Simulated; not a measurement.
This TiAl2 structure is the end of a relaxation. The cell was found from a structure generator's guess, not taken from experiment.

All numbers below come from DFT PBE, scalar-relativistic, plane waves, PAW. Cutoff 420 eV, Γ-centred mesh, Gaussian smearing, collinear spin.

```
Ti Al
1.0
     4.54252    0.00000    0.00000
    -2.27126    3.93394    0.00000
     0.00000    0.00000    2.82350
Ti Al
1 2
Cartesian
  0.0000 2.6226 1.4118
  2.2713 1.3113 1.4118
  0.0000 0.0000 0.0000
```

The zero of energy is the elements' standard structures at the same level; no fitted shifts are applied.

Question: Find its symmetry and describe it.

Answer: P-6m2 (No. 187). Conventional cell: a = 4.543 Å, c = 2.824 Å. Ti has 3 Al at 2.62 Å, 2 Ti at 2.82 Å and 6 Al at 2.98 Å; around Al on its first site lie 3 Ti at 2.62 Å and 8 Al at 2.82–2.98 Å; around Al on its second site lie 8 Al at 2.82–2.98 Å and 6 Ti at 2.98 Å.

Question: What is its formation energy per atom?

Answer: +0.04 eV/atom. It can't be a ground state, since the elements alone are lower.

Question: Is it a metal?

Answer: Yes, bands cross the Fermi level on the 12×12×16 mesh.

Question: Which magnetic moments does it keep?

Answer: 0.33 μB per atom net, the space between the atoms included; by site: Ti 0.6 μB.

The last run used collinear spin, a 12×12×16 mesh (in the run's order of axes) for its 3-atom cell and Gaussian smearing of 0.10 eV. For metals, differences of a few meV/atom aren't resolved. Another magnetic order may lie lower. Symmetry constrained the relaxation, so the result can be a saddle point. Another cell of TiAl2 relaxed alike but without spin, in Cmmm (a cell as deposited in COD), lies 0.46 eV/atom lower, so this cell isn't the stable form at this level.

Wall time of the runs, where recorded: PBE single point (2 runs, 3 atoms), 1.7 to 8.6 s each; PBE cell relaxation (4 runs, 3 to 6 atoms), 13 s to 2.4 min each. They ran on one thread of Arm Neoverse V1. Launch command: `dft run input.yaml --threads 1 --pin off --max-ram 2560MiB --backend cpu --events-out ev --progress --plain --runs-dir out`. This isn't a like-for-like benchmark. The hosts were shared, so the times are rough. The program was a development build.
